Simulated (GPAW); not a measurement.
Runs of GPAW 26.7.0 on TaS2. Symmetry: P-3m1, No. 164, trigonal system. The conventional cell has a = 3.350 Å, b = 3.350 Å, c = 5.860 Å, α = 90.00°, β = 90.00°, γ = 120.00°. Ta (site symmetry -3m) is surrounded by 6 S at 2.43 Å. S (site symmetry 3m) has 3 Ta at 2.43 Å as nearest neighbours. 

```tsv
task	level	potentials or basis	spin	cell	k mesh	maxiter	optimizer	fmax	max steps	convergence	other keys	gap on the mesh (eV)	pressure (GPa)	relaxed volume (Å³/atom)	largest force (eV/Å)
relaxation of cell and atoms	revPBE	the program's PAW data sets (release 1.2.1) made for this functional, pw	off	relaxed	9 × 9 × 5	150	FIRE	0.02 eV/Å	60	density=1e-05 forces=0.0001	-	none	0.0	25.72	0.01
band structure	BLYP	PAW data sets generated in the run's folder for this functional, pw	off	as given	9 × 9 × 5	150	-	-	-	-	-	-	14.8	-	(a)
band structure	PBEsol	PAW data sets generated in the run's folder for this functional, pw	SOC, no magnetisation	as given	7 × 7 × 4	150	-	-	-	-	-	-	4.6	-	1.01
Fermi surface	r2SCAN	GPAW PAW data sets (gpaw-data 1.2.1), newer versions, pw	off	as given	9 × 9 × 5	50	-	-	-	-	several, not listed	none	8.1	-	1.01
band structure	RPBE	the program's PAW data sets (release 1.2.1) made for this functional, pw	off	as given	9 × 9 × 5	150	-	-	-	-	-	-	(b)	-	1.40
electron localisation function	r2SCAN	GPAW PAW data sets (gpaw-data 1.2.1), newer versions, pw	off	as given	9 × 9 × 5	150	-	-	-	-	-	none	8.1	-	1.01
relaxation of cell and atoms	PBEsol	PAW data sets generated in the run's folder for this functional, pw	off	relaxed	9 × 9 × 5	150	BFGS	0.05 eV/Å	60	density=1e-05 forces=0.0001	-	none	0.0	18.95	-
```

Alike in all rows: cutoff (eV) 600; smearing fermi-dirac 0.05 eV.

Problem. Fill in the values left out.

Solution. (a) 1.42; (b) 12.5.

Caveats: this functional lacks dispersion, which binds the layers, so the pressure and a relaxed spacing across them are unreliable (some runs); the real-space grid changes only in steps as the cell moves (some runs); spin-orbit coupling is left out, which moves the levels of the heavy elements (some runs); forces of over 1 eV/Å show positions far from the minimum, so gaps and moduli don't describe the material at rest (some runs); the PAW data sets were made with another functional, which shifts forces and pressure a little (some runs); the volume moved by over 15 % at a fixed basis, so the end points are rough (some runs); this functional lacks dispersion, which binds the layers, so the pressure and a relaxed spacing across them are unreliable, and here the layers came unbound (some runs).

A k mesh can miss the band edges, and rows without SOC leave out spin-orbit coupling on Ta.

A gap of «none» marks a metal or a gap under the smearing width.

Runs at the PBE level aren't shown here.

Cost: 7 timed runs behind this took 58 s to 25 min of wall time each (median 3.2 min), on one thread of Arm Neoverse V1 or Arm Neoverse V2. For example: BLYP band structure, 58 s; PBEsol band structure, 62 s; RPBE band structure, 96 s; PBEsol cell relaxation, 4.2 min; revPBE cell relaxation, 25 min. This isn't a like-for-like benchmark. The hosts were shared with other jobs.
